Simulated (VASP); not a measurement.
# GaCuSe2 (I-42d) in VASP: settings compared, part 2 of 2

VASP 6.6.1. Earlier steps stand in the parts before.

## Step 4: Band structure, PBE

Input file INCAR:

```
SYSTEM = GaCuSe2
PREC = Accurate
ENCUT = 520
EDIFF = 1E-6
ISMEAR = 1
SIGMA = 0.1
LREAL = .False.
LASPH = .True.
NELM = 80
ALGO = Fast
ISIF = 2
LWAVE = .False.
LCHARG = .False.
LMAXMIX = 4
GGA = PE
KPAR = 4
```

Input file KPOINTS:

```
regular mesh
0
Gamma
  10 10 10
  0 0 0
```

Input file POSCAR:

```
GaCuSe2                                 
1.0
   -2.7882980071      2.7882980071      5.5400700783
    2.7882980071     -2.7882980071      5.5400700783
    2.7882980071      2.7882980071     -5.5400700783
  Ga              Cu              Se            
     2     2     4
Direct
     0.5000000000000000    0.5000000000000000    0.0000000000000000
     0.2500000000000000    0.7500000000000000    0.5000000000000000
     0.0000000000000000    0.0000000000000000    0.0000000000000000
     0.7500000000000000    0.2500000000000000    0.5000000000000000
     0.3750000000000000    0.3672140960340542    0.4922140960340542
     0.6327859039659458    0.1250000000000000    0.0077859039659458
     0.8750000000000000    0.8827859039659458    0.5077859039659458
     0.1172140960340542    0.6250000000000000    0.9922140960340542
```

Input file KPOINTS_OPT:

```
explicit points
298
Reciprocal
 0.0000000000  0.0000000000  0.0000000000 1
 0.0000000000  0.0000000000  0.0263157895 1
 0.0000000000  0.0000000000  0.0526315789 1
 0.0000000000  0.0000000000  0.0789473684 1
 0.0000000000  0.0000000000  0.1052631579 1
 0.0000000000  0.0000000000  0.1315789474 1
[... 290 lines left out ...]
 0.0307097400  0.0307097400  0.4692902600 1
-0.0307097400 -0.0307097400  0.5307097400 1
```

On the command line:

```
cat potpaw_PBE.64/Ga_d/POTCAR potpaw_PBE.64/Cu/POTCAR potpaw_PBE.64/Se/POTCAR > POTCAR
mpirun -np 4 vasp_std > vasp.out
```

Run time: 9.8 min. Hardware: 4 MPI ranks of Intel Xeon 6975P-C (Granite Rapids), shared host; peak memory 1.1 GiB.

The run converged. Its results:

- Free energy: -31.0278 eV
- Pressure: 3.4 GPa
- Largest force: 0.053 eV/Å
- Band gap on the k mesh: 0.20 eV, direct
- Band gap along the path: 0.21 eV, direct

Forces in eV/Å, atoms in the order of the input:
```
Ga   0.000  0.000  0.000
Ga   0.000  0.000  0.000
Cu   0.000  0.000  0.000
Cu   0.000  0.000  0.000
Se   0.053  0.000  0.000
Se   0.000 -0.053  0.000
Se  -0.053  0.000  0.000
Se   0.000  0.053  0.000
```

Levels at the corners of the path, in eV from the valence-band top:
```csv
point,band 33,band 34,band 35,band 36,band 37,band 38,band 39,band 40
Γ,-1.68,-0.09,-0.09,0.00,0.21,1.88,2.14,3.93
X,-0.87,-0.87,-0.52,-0.52,1.09,1.09,3.38,3.38
X,-0.87,-0.87,-0.52,-0.52,1.09,1.09,3.38,3.38
Y,-0.91,-0.91,-0.74,-0.74,1.38,1.38,3.92,3.92
Y,-0.91,-0.91,-0.74,-0.74,1.38,1.38,3.92,3.92
S,-1.52,-1.25,-0.80,-0.64,1.89,2.33,2.47,3.43
S,-1.52,-1.25,-0.80,-0.64,1.89,2.33,2.47,3.43
Γ,-1.68,-0.09,-0.09,0.00,0.21,1.88,2.14,3.93
Γ,-1.68,-0.09,-0.09,0.00,0.21,1.88,2.14,3.93
Z,-1.28,-1.28,-0.97,-0.97,1.74,1.74,1.88,1.88
Z,-1.28,-1.28,-0.97,-0.97,1.74,1.74,1.88,1.88
S1,-1.52,-1.25,-0.80,-0.64,1.89,2.33,2.47,3.43
S1,-1.52,-1.25,-0.80,-0.64,1.89,2.33,2.47,3.43
N,-1.40,-1.29,-1.21,-0.61,2.16,2.52,3.17,4.08
N,-1.40,-1.29,-1.21,-0.61,2.16,2.52,3.17,4.08
P,-0.89,-0.89,-0.72,-0.72,1.51,1.51,3.15,3.15
P,-0.89,-0.89,-0.72,-0.72,1.51,1.51,3.15,3.15
Y1,-0.91,-0.91,-0.74,-0.74,1.38,1.38,3.92,3.92
Y1,-0.91,-0.91,-0.74,-0.74,1.38,1.38,3.92,3.92
Z,-1.28,-1.28,-0.97,-0.97,1.74,1.74,1.88,1.88
X,-0.87,-0.87,-0.52,-0.52,1.09,1.09,3.38,3.38
P,-0.89,-0.89,-0.72,-0.72,1.51,1.51,3.15,3.15
```

## Step 5: Band structure, r2SCAN

Changes to INCAR since step 4:

```diff
@@ -9,3 +9,3 @@
 NELM = 80
-ALGO = Fast
+ALGO = Normal
 ISIF = 2
@@ -14,3 +14,4 @@
 LMAXMIX = 4
-GGA = PE
+METAGGA = R2SCAN
+LMIXTAU = .True.
 KPAR = 4
```

KPOINTS is that of step 4.

POSCAR is that of step 4.

KPOINTS_OPT is that of step 4.

On the command line:

```
cat potpaw_PBE.64/Ga_d/POTCAR potpaw_PBE.64/Cu/POTCAR potpaw_PBE.64/Se/POTCAR > POTCAR
mpirun -np 4 vasp_std > vasp.out
```

Run time: 30 min. Hardware: 4 MPI ranks of Intel Xeon 6975P-C (Granite Rapids), shared host; peak memory 1.2 GiB.

The run converged. Its results:

| Property | Result |
| --- | --- |
| Free energy | -106.3863 eV |
| Pressure | 1.0 GPa |
| Largest force | 0.207 eV/Å |
| Band gap on the k mesh | 0.57 eV, direct |
| Band gap along the path | 0.57 eV, direct |

Forces on the atoms (eV/Å):
```
Ga   0.000  0.000  0.000
Ga   0.000  0.000  0.000
Cu   0.000  0.000  0.000
Cu   0.000  0.000  0.000
Se   0.207  0.000  0.000
Se   0.000 -0.207  0.000
Se  -0.207  0.000  0.000
Se   0.000  0.207  0.000
```

Levels at the corners of the path, in eV from the valence-band top:
```tsv
point	band 33	band 34	band 35	band 36	band 37	band 38	band 39	band 40
Γ	-1.63	-0.09	-0.09	0.00	0.57	2.12	2.37	4.22
X	-0.86	-0.86	-0.52	-0.52	1.37	1.37	3.74	3.74
X	-0.86	-0.86	-0.52	-0.52	1.37	1.37	3.74	3.74
Y	-0.90	-0.90	-0.73	-0.73	1.66	1.66	4.24	4.24
Y	-0.90	-0.90	-0.73	-0.73	1.66	1.66	4.24	4.24
S	-1.49	-1.23	-0.79	-0.63	2.12	2.60	2.75	3.71
S	-1.49	-1.23	-0.79	-0.63	2.12	2.60	2.75	3.71
Γ	-1.63	-0.09	-0.09	0.00	0.57	2.12	2.37	4.22
Γ	-1.63	-0.09	-0.09	0.00	0.57	2.12	2.37	4.22
Z	-1.27	-1.27	-0.96	-0.96	1.95	1.95	2.12	2.12
Z	-1.27	-1.27	-0.96	-0.96	1.95	1.95	2.12	2.12
S1	-1.49	-1.23	-0.79	-0.63	2.12	2.60	2.75	3.71
S1	-1.49	-1.23	-0.79	-0.63	2.12	2.60	2.75	3.71
N	-1.39	-1.26	-1.18	-0.59	2.41	2.78	3.46	4.42
N	-1.39	-1.26	-1.18	-0.59	2.41	2.78	3.46	4.42
P	-0.88	-0.88	-0.70	-0.70	1.76	1.76	3.54	3.54
P	-0.88	-0.88	-0.70	-0.70	1.76	1.76	3.54	3.54
Y1	-0.90	-0.90	-0.73	-0.73	1.66	1.66	4.24	4.24
Y1	-0.90	-0.90	-0.73	-0.73	1.66	1.66	4.24	4.24
Z	-1.27	-1.27	-0.96	-0.96	1.95	1.95	2.12	2.12
X	-0.86	-0.86	-0.52	-0.52	1.37	1.37	3.74	3.74
P	-0.88	-0.88	-0.70	-0.70	1.76	1.76	3.54	3.54
```

Caveat: the PAW data sets were made with another functional, which shifts forces and pressure a little.

## Step 6: Band structure, PBE, spin-orbit coupling, no magnetisation

Input file INCAR:

```
SYSTEM = GaCuSe2
PREC = Accurate
ENCUT = 520
EDIFF = 1E-6
ISMEAR = 1
SIGMA = 0.1
LREAL = .False.
LASPH = .True.
NELM = 80
ALGO = Fast
ISIF = 2
LWAVE = .False.
LCHARG = .False.
MAGMOM = 0 0 0 0 0 0 0 0 0 0 0 0 0 0 0 0 0 0 0 0 0 0 0 0
LORBIT = 11
LSORBIT = .True.
GGA_COMPAT = .False.
LMAXMIX = 4
GGA = PE
KPAR = 4
```

KPOINTS is that of step 5.

POSCAR is that of step 5.

KPOINTS_OPT is that of step 5.

Potentials or basis: VASP PAW PBE potentials, release 64 (Ga_d, Cu, Se).

On the command line:

```
cat potpaw_PBE.64/Ga_d/POTCAR potpaw_PBE.64/Cu/POTCAR potpaw_PBE.64/Se/POTCAR > POTCAR
mpirun -np 4 vasp_ncl > vasp.out
```

Wall time 73 min (4 MPI ranks of Intel Xeon 6975P-C (Granite Rapids), shared host); peak memory 5 GiB.

Results (log left out):

```
Free energy                                           : -31.1252 eV
Pressure                                              : 3.6 GPa
Largest force                                         : 0.050 eV/Å
Valence electrons inside the program's atomic spheres : Ga 11.62; Cu 10.02; Se 3.89
```

Forces on the atoms (eV/Å):
```
Ga   0.000  0.000  0.000
Ga   0.000  0.000  0.000
Cu   0.000  0.000  0.000
Cu   0.000  0.000  0.000
Se   0.050  0.000  0.000
Se   0.000 -0.050  0.000
Se  -0.050  0.000  0.000
Se   0.000  0.050  0.000
```

Caveat: the run has no spin polarisation.

## Step 7: Overview

```csv
level,spin,further INCAR settings,gap on the mesh (eV),pressure (GPa),largest force (eV/Å)
PBE,off,ALGO = Fast; EDIFF = 1e-06,0.20,3.4,0.05
r2SCAN,off,ALGO = Normal; EDIFF = 1e-06,0.57,1.0,0.21
PBE,"SOC, no magnetisation",ALGO = Fast; EDIFF = 1e-06,-,3.6,0.05
```

Alike in all rows: task band structure; potentials or basis VASP PAW PBE potentials, release 64 (Ga_d, Cu, Se); cell as given; k mesh 10 × 10 × 10; cutoff (eV) 520; smearing methfessel-paxton 0.1 eV.

The pressure there spans 1.0 GPa (r2SCAN) to 3.6 GPa (PBE); a positive pressure means that this level wants a larger cell, a negative one a smaller.

Caveats: the PAW data sets were made with another functional, which shifts forces and pressure a little (some runs).

Absolute energies hang on the potentials; compare differences alone.

## Step 8: How close it comes

Step 2. Against the measured gap of GaCuSe2, 1.72 eV (“Growth and anisotropy of transport properties of CuGaSe2 single crystals”, 2018, pmc:6251020), the calculated 0.21 eV is off by -1.51 eV. So large a miss can be the level of theory's own, or it may mean another phase, state or a wrong row. 2 values of this kind are on record in papers (1.7 to 1.72 eV); this one was drawn at random among those near their median. Spin-orbit coupling on Ga, Se is left out. The value is that of PBE, without temperature or zero-point motion. Semilocal functionals fall short of measured gaps as a rule.

Step 3. A measured gap of GaCuSe2 is 1.72 eV (“Growth and anisotropy of transport properties of CuGaSe2 single crystals”, 2018, pmc:6251020); the calculated 0.57 eV misses it by -1.15 eV. So large a miss can be the level of theory's own, or it may mean another phase, state or a wrong row. 2 values of this kind are on record in papers (1.7 to 1.72 eV); this one was drawn at random among those near their median. Spin-orbit coupling on Ga, Se is left out. The value is that of r2SCAN, without temperature or zero-point motion.

Step 4. A measured gap of GaCuSe2 is 1.72 eV (“Growth and anisotropy of transport properties of CuGaSe2 single crystals”, 2018, pmc:6251020); the calculated 0.21 eV misses it by -1.51 eV. So large a miss can be the level of theory's own, or it may mean another phase, state or a wrong row. 2 values of this kind are on record in papers (1.7 to 1.72 eV); this one was drawn at random among those near their median. Spin-orbit coupling on Ga, Se is left out. The value is that of PBE, without temperature or zero-point motion. Semilocal functionals fall short of measured gaps as a rule.

Step 5. A measured gap of GaCuSe2 is 1.7 eV (“Growth and anisotropy of transport properties of CuGaSe2 single crystals”, 2018, pmc:6251020); the calculated 0.57 eV misses it by -1.13 eV. So large a miss can be the level of theory's own, or it may mean another phase, state or a wrong row. 2 values of this kind are on record in papers (1.7 to 1.72 eV); this one was drawn at random among those near their median. Spin-orbit coupling on Ga, Se is left out. The value is that of r2SCAN, without temperature or zero-point motion.
